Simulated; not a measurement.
The cell comes from COD entry 1538199, which wasn't checked; take it as a given geometry. Its inner coordinates are ideal values, not refined ones.

ThSi₂Pt₂: DFT, PBE, PAW with the program's default frozen-core files, scalar-relativistic.

```yaml
crystal:
  lattice:
    - [-2.12755, 2.12755, 4.8922]
    - [2.12755, -2.12755, 4.8922]
    - [2.12755, 2.12755, -4.8922]
  atoms:
    - { symbol: Th, position: [0.0, 0.0, 0.0] }
    - { symbol: Si, position: [0.375, 0.375, 0.0] }
    - { symbol: Si, position: [0.625, 0.625, 0.0] }
    - { symbol: Pt, position: [0.75, 0.25, 0.5] }
    - { symbol: Pt, position: [0.25, 0.75, 0.5] }
kpoints:
  mp_grid: { grid: [9, 9, 11] }
  band_path:
    path:
      - [0.0, 0.0, 0.0]
      - [0.0, 0.0, 0.5]
      - [0.25, 0.25, 0.25]
      - [0.0, 0.5, 0.0]
      - [0.0, 0.0, 0.0]
      - [0.5, 0.5, -0.5]
      - [0.2972814898, 0.7027185102, -0.2972814898]
      - [-0.2972814898, 0.2972814898, 0.2972814898]
      - [0.0, 0.0, 0.0]
    npoints: 8
scf:
  occupations: { method: fermi_dirac, width: 0.03 }
hamiltonian:
  xc: pbe
  pseudopotentials: { kind: paw }
output:
  forces: true
  stress: true
  eigenvalues: true
  efg: { contact_densities: true }
  populations: true
  bader: true
  dos: { projected: true, de: 0.2, e_range: [-14, 8] }
```

Output:

```
Warning: crystal.symmetry: narrowed to the stabiliser of the k-point mesh — unitary ops 16 → 4; excluded 12 operations that carry a point of the 9×9×11 mesh (shift [0, 0, 0]) off the mesh (the run samples exactly the mesh kpoints.mp_grid names, as under crystal.symmetry.detect: false, and its converged state has the mesh's symmetry, not the crystal's; ε∞, the Born charges and the force constants of a linear response (`dielectric:` by the response, `phonons.method: dfpt`) are averaged over those of the crystal's operations that the state keeps within a tolerance, where `mesh_tensors`, `unaveraged_element` or `gamma_mean_max_change_ev_ang2` stands beside them; a row that `dielectric.field_direction` solves alone is averaged likewise, with nothing beside; a Γ-centred mesh of equal divisions is mapped onto itself by every operation and keeps the whole group, as does a half-shifted one under kpoints.further_shifts: images)
Th: projections on atomic orbitals take those of the free atom [Xe 4f14 5d10] 5f0 6s2 6p6 6d2 7s2, of charge +0.00 (hamiltonian.pseudopotentials.projection_atoms); the dataset's partial waves leave at most 9.8e-5 of an orbital's norm unspanned inside its sphere
Pt, Th: output.efg is read without spin–orbit coupling, which moves field gradients at and beside such atoms by some per cent and up to a factor of two; PAW files take it under magnetization.noncollinear and magnetization.spin_orbit
Engine: dft
Pseudopotentials: kind: paw
Pseudopotential: Th, paw, valence charge 12, recommended cutoff 420 eV (normal)
Pseudopotential: Si, paw, valence charge 4, recommended cutoff 420 eV (normal)
Pseudopotential: Pt, paw, valence charge 18, recommended cutoff 420 eV (normal)
Functional definition: PBE
  parameter kappa = 0.804
  parameter beta = 0.06672455060314922
  exchange = pbe_x(kappa = kappa, mu = beta*pi^2/3)
  correlation = pbe_c(beta = beta)
Crystal: 5 atoms, lattice volume = 88.578 Å³
Basis set: ecut = 420 eV, 1713 PW (Γ), exchange–correlation on 80×80×80 points (8 copies of the dense FFT grid, shifted against one another)
Bands: 34, of which v1, the nominal top of the filled ones, is band 28 counted from 1 (27 counted from 0)
Symmetry: 4 space group operations
k-points: 250 of 891
Non-local potential: Th, projectors of the file, l = 0: 3, l = 1: 2, l = 2: 2, l = 3: 3
Non-local potential: Si, projectors of the file, l = 0: 2, l = 1: 2, l = 2: 2
Non-local potential: Pt, projectors of the file, l = 0: 3, l = 1: 2, l = 2: 2, l = 3: 1
PAW form: soft (Blöchl's): semilocal exchange-correlation on the pseudo side does not see the compensation charge
PAW one-centre angular grid: Th, 590 points (default); XC on 64 Gauss nodes
PAW one-centre angular grid: Si, 110 points (default); XC on 64 Gauss nodes
PAW one-centre angular grid: Pt, 590 points (default); XC on 64 Gauss nodes
Initial density: superposition of atomic densities (neutral atoms: chi_scale 0, normalization atom), corrected by the library's trained network
Initial wavefunctions: pseudopotential atomic-orbital guess
Functional: x = pbe(κ = 0.804, μ = 0.2195149727645171), c = pbe(β = 0.06672455060314922)
SCF iter   1: F=—  HF=-39556.354389 eV  |F-HF|=—  |Δ(HF+E_count)|=         —  Δρ=4.04e-3  dr2=1.84e-2  ethr=1.77e-3  ⟨swp⟩=6.2  Hψ=33287  notcnv=0
preconditioner: auto → Kerker (q_TF=auto, 2.528 Å⁻¹)  [metal: Δε(μ)=0.001 eV  Ē_g=8.271 eV  σ=0.030 eV  W_gap=0.01  n_scr=30 (ndim 8)  ℏωp=24.3 eV  f_vac=0.000  D(μ)=2.62/eV (n_scr^D=14)]
SCF iter   2: F=—  HF=-39556.354353 eV  |F-HF|=—  |Δ(HF+E_count)|=   3.57e-5  Δρ=1.81e-3  dr2=1.46e-3  ethr=3.28e-5  ⟨swp⟩=2.2  Hψ=15569  notcnv=0  defer=241
SCF iter   3: F=—  HF=-39556.354609 eV  |F-HF|=—  |Δ(HF+E_count)|=   2.56e-4  Δρ=8.69e-4  dr2=4.56e-4  ethr=2.61e-6  ⟨swp⟩=1.1  Hψ=8971  notcnv=0  defer=241
SCF iter   4: F=—  HF=-39556.354658 eV  |F-HF|=—  |Δ(HF+E_count)|=   4.83e-5  Δρ=1.06e-4  dr2=1.28e-5  ethr=8.13e-7  ⟨swp⟩=2.4  Hψ=12047  notcnv=0  defer=241
SCF iter   5: F=—  HF=-39556.354657 eV  |F-HF|=—  |Δ(HF+E_count)|=   1.02e-6  Δρ=3.42e-5  dr2=9.09e-7  ethr=2.29e-8  ⟨swp⟩=2.0  Hψ=12143  notcnv=0  defer=241
SCF iter   6: F=-39556.354657 eV  HF=-39556.354657 eV  |F-HF|=9.09e-9  |Δ(HF+E_count)|=   7.47e-9  Δρ=4.98e-6  dr2=2.54e-8  ethr=1.79e-10  ⟨swp⟩=9.3  Hψ=38912  notcnv=0
SCF 1 converged in 6 iterations: F = -39556.354657 eV  dr2 = 2.54e-8
  greatest PAW one-centre occupation: 1.000 electrons in one spin orbital (limit 2), on the Pt atom at site 4 (counted from 0), in its partial waves of l = 0
NSCF: frozen V_eff on 65 k-points
SCF converged after 6 iterations
Free energy (F): -39556.354657 eV
Harris-Foulkes:  -39556.354657 eV  (|F-HF|=9.09e-9)
Internal energy: -39556.347080 eV  (E = F + TS)
E sigma→0 (E₀):  -39556.350868 eV
Entropy (-TS):   -0.007577 eV (-1.515 meV/atom)
Fermi energy:    17.352736 eV
--- Per-component energies (eV) ---
  E_band       = -390.124853
  E_kinetic    = 1593.009417
  E_local      = -5088.834553  (includes V_loc(G=0)·N_el)
  E_nonlocal   = 604.784381
  E_hartree    = 2007.740836
  E_xc         = -1029.269882
  E_vxc        = -885.435087  (∫ρ·V_xc dr)
  E_paw        = -31981.995825  (= ΣΔE_a)
  E_vpaw       = -629.137597  (= ΣTr[D̂ρ^β])
  E_aug_tail   = 0.000407  (compensation charges beyond the density's cutoff)
  E_ewald      = -5661.781861
  E_smearing   = -0.007577  (= −TS)
  E_closure    = -0.000000  (closes the sum)
  Σ components = -39556.354657   (vs F -39556.354657, Δ=0.00e0)
--- Forces (eV/Å), atoms counted from 1 ---
  atom   1  Th     0.00000000     0.00000000     0.00000000
  atom   2  Si     0.00126975     0.00126975     0.94098345
  atom   3  Si    -0.00126975    -0.00126975    -0.94098345
  atom   4  Pt     0.00072378    -0.00072378     0.00000000
  atom   5  Pt    -0.00072378     0.00072378     0.00000000
  max |Σ_I F_I| component: 1.11e-16 eV/Å
--- Stress (GPa, compression-positive) ---
        5.934132      -0.039802      -0.006455
       -0.039802       5.934132      -0.006455
       -0.006455      -0.006455       5.693392
  P = ⅓ Tr σ = 5.8539 GPa (58.539 kbar)
--- PAW observables at the nuclei: V_zz in 10²¹ V/m², potentials from the cell's mean, atoms counted from 1 ---
  atom   1  Th V_zz =    -9.455578   η = 0.0099   by run symmetry: allowed
            electrostatic potential = -20422.868552 V   contact ρ = 31074670.108839 e/Å³
  atom   2  Si V_zz =    +1.459581   η = 0.0012   by run symmetry: allowed
            electrostatic potential = -1371.771145 V   contact ρ = 12809.302781 e/Å³
  atom   3  Si V_zz =    +1.459581   η = 0.0012   by run symmetry: allowed
            electrostatic potential = -1371.771145 V   contact ρ = 12809.302781 e/Å³
  atom   4  Pt V_zz =    -7.158026   η = 0.0235   by run symmetry: allowed
            electrostatic potential = -16121.744236 V   contact ρ = 12084574.582961 e/Å³
  atom   5  Pt V_zz =    -7.158026   η = 0.0235   by run symmetry: allowed
            electrostatic potential = -16121.744236 V   contact ρ = 12084574.582961 e/Å³
--- Band table (eV; the first three rows and the last of 250) ---
  k-point 0: bands = ["-81.5753", "-81.5687", "-35.8835", "-35.8829", "-35.8315", "-35.8123", "-35.7888", "-35.7882", "-22.2402", "-0.3281", "-0.1227", "-0.1214", "5.6849", "8.7070", "10.2618", "11.6483", "11.8866", "11.8874", "13.6569", "13.6571", "13.7800", "14.6237", "14.6367", "14.7657", "15.1023", "15.1033", "15.9123", "16.1902", "17.7344", "17.7350", "18.5559", "19.3122", "19.7247", "19.8752"]
  k-point 1: bands = ["-81.5750", "-81.5690", "-35.8838", "-35.8754", "-35.8307", "-35.8130", "-35.7973", "-35.7875", "-22.2387", "-0.3241", "-0.1634", "-0.1442", "5.8818", "8.7650", "10.4150", "11.5133", "11.9232", "11.9891", "13.3089", "13.3100", "13.8220", "14.5722", "14.5817", "14.5948", "14.6381", "15.4701", "15.9193", "16.4635", "17.3875", "17.9684", "18.8548", "19.3504", "19.7290", "19.8172"]
  k-point 2: bands = ["-81.5743", "-81.5697", "-35.8861", "-35.8534", "-35.8286", "-35.8199", "-35.8150", "-35.7856", "-22.2348", "-0.3138", "-0.2595", "-0.2014", "6.4011", "8.9170", "10.5929", "11.3305", "12.1506", "12.2750", "12.3734", "12.8255", "13.8008", "14.1297", "14.2066", "14.3787", "14.5799", "15.9792", "15.9888", "16.6375", "16.9961", "18.4800", "19.3402", "19.4408", "19.6497", "19.6826"]
  k-point 249: bands = ["-81.5751", "-81.5689", "-35.8818", "-35.8800", "-35.8313", "-35.8126", "-35.7912", "-35.7907", "-22.2370", "-0.4802", "-0.1496", "-0.1031", "7.2855", "7.3139", "10.7590", "11.5506", "11.5722", "11.7513", "12.6927", "12.7951", "13.1751", "13.3684", "14.6614", "15.4410", "15.5008", "16.6276", "17.2935", "17.8760", "18.5552", "18.8584", "18.9189", "19.2637", "19.4368", "19.5525"]
--- Löwdin populations: 5 sites ---
  site symbol       q [e]
     0     Th     11.9870
     1     Si      4.1682
     2     Si      4.1682
     3     Pt     17.6244
     4     Pt     17.6244
  spilling = 0.007639 (of n_electrons = 56.000000)
--- Bader charges: 5 sites ---
  site symbol  charge [e]  shift [e]
     0     Th      1.8295     0.0000
     1     Si      0.4042     0.0056
     2     Si      0.4041     0.0056
     3     Pt     -1.3189     0.0056
     4     Pt     -1.3189     0.0056
  estimated error of the sums over rays = 9.7e-4 e
```

populations.tsv:

```
# site	symbol	l	j	q
# orbitals = lowdin
# n_electrons = 56.000000
# spilling = 0.007639
# projection_atom_Th: [Xe 4f14 5d10] 5f0 6s2 6p6 6d2 7s2
0	Th	0_6S	-	1.945957
0	Th	0_7S	-	0.550719
0	Th	1_6P	-	5.974769
0	Th	2_6D	-	2.946603
0	Th	3_5F	-	0.568967
1	Si	0_3S	-	1.234485
1	Si	1_3P	-	2.933745
2	Si	0_3S	-	1.234485
2	Si	1_3P	-	2.933745
3	Pt	0_5S	-	1.956381
3	Pt	0_6S	-	0.723839
3	Pt	1_5P	-	5.987301
3	Pt	2_5D	-	8.956863
4	Pt	0_5S	-	1.956381
4	Pt	0_6S	-	0.723839
4	Pt	1_5P	-	5.987301
4	Pt	2_5D	-	8.956863
```

bader_charges.tsv:

```
# site	symbol	x_ang	y_ang	z_ang	partial_charge_e	electrons	volume_ang3	relative_density_drop	shared_charge_e	partial_wave_shift_e
# quadrature_error_electrons = 9.7e-4
0	Th	0.0000	0.0000	0.0000	1.82949	88.17051	21.03	-	1.82949	0.00000
1	Si	0.0000	0.0000	3.6692	0.40418	13.59582	13.12	-	0.40418	0.00560
2	Si	0.0000	0.0000	6.1152	0.40414	13.59586	13.12	-	0.40414	0.00560
3	Pt	0.0000	2.1276	2.4461	-1.31892	79.31892	20.66	-	-1.31892	0.00560
4	Pt	2.1276	0.0000	2.4461	-1.31890	79.31890	20.66	-	-1.31890	0.00560
```

The run behind this (5 atoms in its input) took 39 s of wall time on 2 threads (processor not recorded). The program was a development build.
